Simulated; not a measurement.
# 93Nb nuclear quadrupole resonance in Ca2YNbO6

Cell: a Materials Project structure (computed, not necessarily an observed phase), atoms as given.

Space group P2_1/c (No. 14); a = 5.6550, b = 5.8702, c = 9.8938 Å, β = 124.46°.

```csv
site,Wyckoff,site symmetry,x,y,z
Ca,4e,1,0.2652,0.9457,0.7507
Y,2a,-1,0.0000,0.5000,0.5000
Nb,2d,-1,0.5000,0.5000,0.0000
O9,4e,1,0.1513,0.5461,0.7658
O13,4e,1,0.2695,0.1838,0.5593
O17,4e,1,0.3858,0.7104,0.5629
```

One atom of each set is listed.

Computed with an electronic-structure code: DFT, r2SCAN, plane waves and PAW, scalar-relativistic, 500 eV cutoff, Γ-centred 5×4×3 k-points, Fermi–Dirac smearing 0.02 eV.

93Nb: I = 9/2, Q = -320.0 mb (year-2017 value). Static lattice, zero field.

**Question.** At which frequencies do the 93Nb NQR lines lie?

**Answer.** For I = 9/2 and η = 0 the lines are |C_Q|/24 times 1, 2, 3 and 4; η shifts the lowest up most. At large η the states mix, and weaker lines appear at sums of the main ones; lines under 5 % of the strongest are left out.

| site | atoms | V_zz (10²¹ V/m²) | C_Q (MHz) | η | line frequencies (MHz) |
| --- | --- | --- | --- | --- | --- |
| Nb | 2 | 2.70 | -20.9 | 0.92 | 2.05, 2.21, 3.00, 3.23, 4.26 |

At this cell the r2SCAN pressure is -6 GPa, so with r2SCAN the cell would shrink if it were relaxed. The entry's cell may itself be off. The largest force is 0.5 eV/Å, so the atoms aren't at the calculated equilibrium and relaxing them would move these values. Without spin–orbit coupling (the program notes it for Nb) the gradients can shift by some per cent, and by up to a factor of two, as the program warns.

Time and hardware: the run behind this (20 atoms in its input) needed 81 s of wall time on one thread of Intel Xeon Platinum 8488C (Sapphire Rapids). Command: `dft run input.yaml --threads 1 --pin off --max-ram 2560MiB --backend cpu --events-out ev --progress --plain --runs-dir out`. The host was shared with other jobs. The program was a development build.
